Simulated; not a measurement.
**Ti under changes of volume**

One of the cells (17.636 Å³/atom); the others are scaled copies at fixed shape and fractional positions:

```
CELL_PARAMETERS angstrom
2.95000 0.00000 0.00000
-1.47500 2.55477 0.00000
0.00000 0.00000 4.68000
ATOMIC_POSITIONS crystal
Ti 0.66667 0.33333 0.75000
Ti 0.33333 0.66667 0.25000
```

| Item | Value |
| --- | --- |
| Program | unnamed code |
| Functional | r2SCAN |
| Potentials or basis | all-electron LAPW, scalar-relativistic |
| Cutoff | 220 eV (chosen from the basis error) |
| Basis error allowed | 0.001 eV/atom |
| k mesh | 10 × 10 × 6 |
| Occupations | fermi-dirac, width 0.05 eV |
| Spin | no spin polarisation |

```tsv
volume (Å³/atom)	energy over the lowest point (meV/atom)	pressure (GPa)
16.577	12.39	5.5
16.930	3.27	2.8
17.283	0.00	0.2
17.636	2.12	-2.1
17.988	?	?
18.341	20.53	-6.1
18.694	35.97	-7.8
```

What does the run at 17.988 Å³/atom give?

Energy over the lowest point 9.10 meV/atom; pressure -4.2 GPa.

Worked out: A Birch-Murnaghan fit of order 3 (a polynomial in V^(-2/3)) to the other rows has its minimum at 17.31 Å³/atom with B0 = V·E''(V) = 118 GPa and B' = 3.7 at fixed shape and positions, which overstates the stiffness. It gives 9.10 meV/atom at 17.988 Å³/atom, against the run's 9.10, and -dE/dV = -4.2 GPa, against -4.2.

Energies are extrapolated to zero smearing.

Cost: 7 timed runs behind this (r2SCAN single point; inputs of 2 atoms) needed 8.8 to 9.6 s of wall time each (median 9.6 s), on one thread of Arm Neoverse V2. Launch command: `dft run input.yaml --threads 1 --pin off --max-ram 3072MiB --backend cpu --events-out ev --progress --plain --runs-dir out`. The hosts were shared with other jobs. The program was a development build.
